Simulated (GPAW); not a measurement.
## CsPbCl3 in GPAW: the effect of dispersion

Crystal: CsPbCl3.

```
Pb Cs Cl
1.0
     5.60500    0.00000    0.00000
     0.00000    5.60500    0.00000
     0.00000    0.00000    5.60500
Pb Cs Cl
1 1 3
Direct
  0.50000 0.50000 0.50000
  0.00000 0.00000 0.00000
  0.50000 0.00000 0.50000
  0.00000 0.50000 0.50000
  0.50000 0.50000 0.00000
```

Alike in all runs:

* Program: GPAW 26.7.0
* Task: relaxation of cell and atoms
* Functional: PBEsol
* Potentials or basis: PAW data sets generated in the run's folder for this functional
* Cutoff: 600 eV
* Basis: pw
* k mesh: 5 × 5 × 5
* Occupations: fermi-dirac, width 0.05 eV
* Spin: no spin polarisation

Each run relaxes the cell or the atoms first.

Q: One run gave: relaxed volume 35.22 Å³/atom; gap on the mesh 2.81 eV. Which dispersion did it use?
A. none
B. D4
C. D3
D. D3(BJ)-ATM
E. D3(BJ)

A: A.

```tsv
dispersion	relaxed volume (Å³/atom)	gap on the mesh (eV)
none	35.22	2.81
D3	34.52	2.76
D3(BJ)	34.02	2.72
D3(BJ)-ATM	34.13	2.73
D4	34.60	2.77
```

Caveats: the real-space grid changes only in steps as the cell moves; spin-orbit coupling is left out, which as a rule narrows the gap of such compounds by several tenths of an eV; an odd mesh through Γ misses points on the zone boundary, where band edges often lie; the relaxation stopped at its first step, so nothing moved (some runs).

A gap of «none» marks a metal or a gap under the smearing width.

Cost: 5 timed runs behind this (inputs of 5 atoms) took 73 s to 3.4 min of wall time each (median 3.3 min), on one thread of Intel Xeon at 2.5 GHz (Skylake/Cascade Lake). Among them: PBEsol cell relaxation, 73 s; PBEsol+D3 cell relaxation, 2.7 min; PBEsol+D3(BJ) cell relaxation, 3.3 min; PBEsol+D4 cell relaxation, 3.4 min. The times give a sense of scale, and aren't a controlled comparison. The hosts were shared, so the times are rough.
